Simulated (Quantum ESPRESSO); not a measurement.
CrB2 under changes of volume

One of the cells (7.817 Å³/atom); the others are scaled copies at fixed shape and fractional positions:

```
Cr B
1.0
     2.97000    0.00000    0.00000
    -1.48500    2.57210    0.00000
     0.00000    0.00000    3.07000
Cr B
1 2
Direct
  0.00000 0.00000 0.00000
  0.66667 0.33333 0.50000
  0.33333 0.66667 0.50000
```

```yaml
Program: Quantum ESPRESSO 7.5
Functional: LDA
Potentials_or_basis: GBRV 1.5 LDA
Cutoff: 612 eV
Density_cutoff: 4898 eV
k_mesh: 10 × 10 × 9
Occupations: fermi-dirac, width 0.05 eV
Spin: collinear spin, ferromagnetic start
Starting_moments: "[3.0, 0.0, 0.0] μB"
```

```csv
volume (Å³/atom),energy over the lowest point (meV/atom),pressure (GPa),moment (μB per cell)
7.348,0.00,-3.4,0.51
7.505,6.38,-9.4,0.56
7.661,18.33,-14.6,0.65
7.817,34.55,-18.8,0.86
7.974,54.61,-22.7,1.02
8.130,?,?,?
8.286,104.80,-29.3,1.26
```

Question: What does the run at 8.130 Å³/atom give?

Answer: Energy over the lowest point 77.97 meV/atom; pressure -26.0 GPa; moment 1.18 μB per cell.

Worked out: A Birch-Murnaghan fit of order 3 (a polynomial in V^(-2/3)) to the other rows has its minimum at 7.25 Å³/atom, just outside them, with B0 = V·E''(V) = 307 GPa and B' = 5.3 at fixed shape and positions, which overstates the stiffness. It gives 78.28 meV/atom at 8.130 Å³/atom, against the run's 77.97, and -dE/dV = -25.8 GPa, against -26.0. A parabola through the other rows of the moment, of slope 0.978 μB per Å³/atom there, gives 1.12 μB, against the run's 1.18.

Energies are extrapolated to zero smearing.

Caveats: a cell with one magnetic atom can't hold antiferromagnetic order, which such compounds often take.

Timing: 7 timed runs behind this (LDA single point; inputs of 3 atoms) needed 21 to 35 s of wall time each (median 26 s), on 2 MPI ranks of Arm Neoverse V2. Launch command: `OMP_NUM_THREADS=1 mpirun -n 2 pw.x -nk 2 -in pw.in > pw.out`. The hosts were shared with other jobs, which can slow a run.
